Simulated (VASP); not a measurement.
Runs of VASP 6.6.1 on Mg3Sb2. It takes space group P-3m1 (No. 164, trigonal). Conventional cell: a = 4.582 Å, b = 4.582 Å, c = 7.244 Å, α = 90.00°, β = 90.00°, γ = 120.00°. Sb (site symmetry 3m) has 7 Mg at 2.82 to 3.15 Å as nearest neighbours. Mg (site symmetry -3m) has 6 Sb at 3.15 Å as nearest neighbours. Around Mg (site symmetry 3m) lie 4 Sb at 2.82 to 2.86 Å. 

| task | level | cell | cutoff (eV) | smearing | gap on the mesh (eV) | pressure (GPa) | relaxed volume (Å³/atom) | largest force (eV/Å) |
| --- | --- | --- | --- | --- | --- | --- | --- | --- |
| relaxation of cell and atoms | revPBE+D3(BJ) | relaxed | 600 | fermi-dirac 0.05 eV | 0.26 | 0.0 | 24.68 | 0.01 |
| relaxation of cell and atoms | PBEsol+D4 | relaxed | 600 | fermi-dirac 0.05 eV | 0.18 | 0.0 | 25.26 | - |
| relaxation of cell and atoms | PBEsol+rVV10 | relaxed | 600 | fermi-dirac 0.05 eV | 0.18 | 0.0 | (a) | 0.01 |
| relaxation of cell and atoms | RPBE+D4 | relaxed | 600 | fermi-dirac 0.05 eV | (b) | 0.0 | 25.26 | 0.02 |
| single point | PBE | as given | 520 | gaussian 0.014 eV | 0.34 | 1.0 | - | 0.50 |

Alike in all rows: potentials or basis VASP PAW PBE potentials, release 64 (Sb, Mg); no spin polarisation; k mesh 7 × 7 × 4.

Fill in the values left out.

(a) 25.71; (b) 0.22.

Caveats: spin-orbit coupling is left out, which moves the levels of the heavy elements; an odd mesh through Γ misses points on the zone boundary, where band edges often lie; the PAW data sets were made with another functional, which shifts forces and pressure a little (some runs).

A k mesh can miss the band edges, and the runs leave out spin-orbit coupling on Sb.

Time and hardware: 5 timed runs behind this (inputs of 5 atoms) took 35 s to 12 min of wall time each (median 2.8 min), on one MPI rank of Intel Xeon Platinum 8559C (Emerald Rapids). For example: PBE single point, 35 s; RPBE+D4 cell relaxation, 2.5 min; PBEsol+D4 cell relaxation, 2.8 min; revPBE+D3(BJ) cell relaxation, 4.2 min. Launch command: `mpirun -np 1 vasp_std > vasp.out`. Each time covers all that its run computed. The hosts were shared with other jobs, which can slow a run.
